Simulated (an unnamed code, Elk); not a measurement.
**Band table of Ti**

```
CELL_PARAMETERS angstrom
0.00000 2.03000 2.03000
2.03000 0.00000 2.03000
2.03000 2.03000 0.00000
ATOMIC_POSITIONS crystal
Ti 0.00000 0.00000 0.00000
```

The cell is COD entry 1534878, as deposited and not checked against the literature; nothing was relaxed.

Method: DFT, PBE, all-electron APW+lo, Dirac cores, scalar-relativistic bands with second-variational spin-orbit coupling in Elk 11.2.3 with local patches.

The runs use a Γ-centred 12×12×12 k mesh, Fermi–Dirac smearing of 0.0272 eV, R·Kmax = 8 on the mean sphere radius, lmax = 10, no spin polarisation; the unnamed code's LAPW agrees with Elk's plain run of this crystal in finding no gap (where the two part, Elk's levels and gaps are left out); second-variational spin–orbit splittings of p shells run somewhat low.

Path points, in fractions of the reciprocal vectors: Γ (0.000, 0.000, 0.000), X (0.500, 0.000, 0.500), U (0.625, 0.250, 0.625), K (0.375, 0.375, 0.750), L (0.500, 0.500, 0.500), W (0.500, 0.250, 0.750). Levels in eV from the Fermi level, one of each degenerate spinor pair; bands 9 to 21, counted from the lowest band of the run. The gap is zero.

```
# k(1/Å) point b9 b11 b13 b15 b17 b19 b21
0.000 Γ -6.17 0.88 0.88 0.91 2.61 2.61 16.19
0.310 - -5.73 0.56 1.08 1.10 2.30 2.71 16.51
0.619 - -4.55 -0.21 1.54 1.67 1.69 2.98 17.04
0.929 - -3.19 -1.03 1.12 2.56 2.59 3.33 15.04
1.238 - -2.69 -1.62 2.04 3.54 3.56 3.63 12.46
1.548 X -2.72 -1.83 2.99 3.74 4.03 4.05 10.99
1.730 - -2.60 -1.75 2.32 3.58 3.99 4.83 10.97
1.912 - -2.29 -1.54 1.45 3.18 3.84 6.09 9.87
2.095 U -1.82 -1.29 0.71 2.69 3.60 7.46 8.23
2.332 - -1.57 -1.09 0.25 2.38 3.65 7.59 8.25
2.569 - -1.41 -0.80 -0.22 2.18 3.72 7.52 8.45
2.806 - -1.57 -1.09 0.25 2.38 3.65 7.59 8.25
3.042 K -1.82 -1.29 0.71 2.69 3.60 7.46 8.23
3.371 - -1.38 -0.78 -0.15 1.98 2.98 5.94 10.12
3.699 - -2.65 -0.37 0.30 1.73 2.24 4.38 12.73
4.027 - -4.35 -0.01 1.05 1.55 1.95 3.15 15.02
4.356 - -5.67 0.58 1.06 1.08 2.39 2.64 16.41
4.684 Γ -6.17 0.88 0.88 0.91 2.61 2.61 16.19
4.952 - -5.84 0.69 1.00 1.02 2.54 2.55 16.35
5.220 - -4.93 0.25 1.16 1.19 2.53 2.55 14.84
5.488 - -3.74 -0.03 1.06 1.09 2.93 2.96 12.02
5.756 - -2.89 0.28 0.84 0.88 3.48 3.50 9.64
6.024 L -2.68 0.70 0.75 0.78 3.73 3.75 8.58
6.298 - -2.38 0.03 0.75 1.00 3.69 4.39 8.52
6.571 - -1.63 -0.81 0.26 1.64 3.59 5.83 8.40
6.845 - -1.41 -0.80 -0.22 2.18 3.72 7.52 8.45
7.118 W -1.62 -0.41 -0.40 2.22 4.04 8.69 8.75
7.376 - -1.96 -1.19 0.64 2.67 4.04 6.98 10.36
7.634 - -2.50 -1.66 1.91 3.42 4.04 5.27 10.95
7.892 X -2.72 -1.83 2.99 3.74 4.03 4.05 10.99
```

Wall-clock times: unnamed code, 8.2 s on one thread (processor not recorded). The unnamed code was a development build.
